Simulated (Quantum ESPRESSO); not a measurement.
The system is B2Ru.

```
Ru B
1.0
     2.86500    0.00000    0.00000
     0.00000    4.64500    0.00000
     0.00000    0.00000    4.04500
Ru B
2 4
Direct
  0.50000 0.50000 0.15080
  0.00000 0.00000 0.84920
  0.50000 0.69100 0.63900
  0.50000 0.30900 0.63900
  0.00000 0.19100 0.36100
  0.00000 0.80900 0.36100
```

Base run:

* Program: Quantum ESPRESSO 7.5
* Functional: LDA
* Potentials or basis: GBRV 1.5 LDA
* Cutoff: 612 eV
* Density cutoff: 4898 eV
* k mesh: 9 × 6 × 7
* Occupations: fermi-dirac, width 0.05 eV
* Spin: no spin polarisation

Its results: band gap on the k mesh none (metal or under the smearing width); pressure -10.1 GPa; largest force 0.467 eV/Å.

Task: The run is repeated on the same cell with these changes: functional from LDA to PBEsol; potentials or basis from GBRV 1.5 LDA to GBRV 1.5 PBEsol. What comes out?

Result: Band gap on the k mesh none (metal or under the smearing width); pressure -4.9 GPa; largest force 0.489 eV/Å.

Wall times with 6 atoms in the input: LDA band structure, 98 s; PBEsol band structure, 1.9 min. They ran on 2 MPI ranks of Intel Xeon Platinum 8259CL (Skylake/Cascade Lake). This isn't a like-for-like benchmark. The hosts were shared with other jobs.
